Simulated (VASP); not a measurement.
Set up this calculation in VASP 6.6.1, as the native input.

| Item | Value |
| --- | --- |
| Task | single point |
| Functional | PBEsol |
| Potentials or basis | VASP PAW PBE potentials, release 64 (Al, H) |
| Cutoff | 700 eV |
| k mesh | 9 × 9 × 9 |
| Occupations | gaussian, width 0.02 eV |
| Spin | no spin polarisation |
| Further INCAR settings | ALGO = Normal; EDIFF = 1e-06; NBANDS = 16 |

The structure of AlH3 lies in POSCAR:

```
AlH3
1.0
    2.1705400000      1.2531600000      3.9240600000
   -2.1705400000      1.2531600000      3.9240600000
    0.0000000000     -2.5063300000      3.9240600000
Al H
2 6
Direct
    0.5000000000      0.5000000000      0.5000000000
    0.0000000000      0.0000000000      0.0000000000
    0.4030900000      0.7500000000      0.0969100000
    0.7500000000      0.0969100000      0.4030900000
    0.9030900000      0.5969100000      0.2500000000
    0.2500000000      0.9030900000      0.5969100000
    0.5969100000      0.2500000000      0.9030900000
    0.0969100000      0.4030900000      0.7500000000
```

The cell comes from a database or a generator and needn't be the stable form of this composition.

The input as run:

INCAR

```
SYSTEM = AlH3
ALGO = Normal
EDIFF = 1E-6
ENCUT = 700
GGA = PS
ISIF = 2
ISMEAR = 0
LASPH = .True.
LCHARG = .False.
LREAL = .False.
LWAVE = .False.
NBANDS = 16
NELM = 60
PREC = Accurate
SIGMA = 0.02
```

KPOINTS

```
k-points
0
Gamma
  9 9 9
  0 0 0
```

Potentials or basis: VASP PAW PBE potentials, release 64 (Al, H).

The run is started by

```console
$ cat potpaw_PBE.64/Al/POTCAR potpaw_PBE.64/H/POTCAR > POTCAR
$ mpirun -np 1 vasp_std > vasp.out
```

Results of the run:

```
Pressure               : 0.0 GPa
Band gap on the k mesh : 2.39 eV, indirect (least direct gap 2.52 eV)
```

Caveat: the PAW data sets were made with another functional, which shifts forces and pressure a little; an odd mesh through Γ misses points on the zone boundary, where band edges often lie.

Wall time 51 s on 1 thread of Intel(R) Xeon(R) 6975P-C (Granite Rapids) (shared host), peak memory 0.29 GiB.
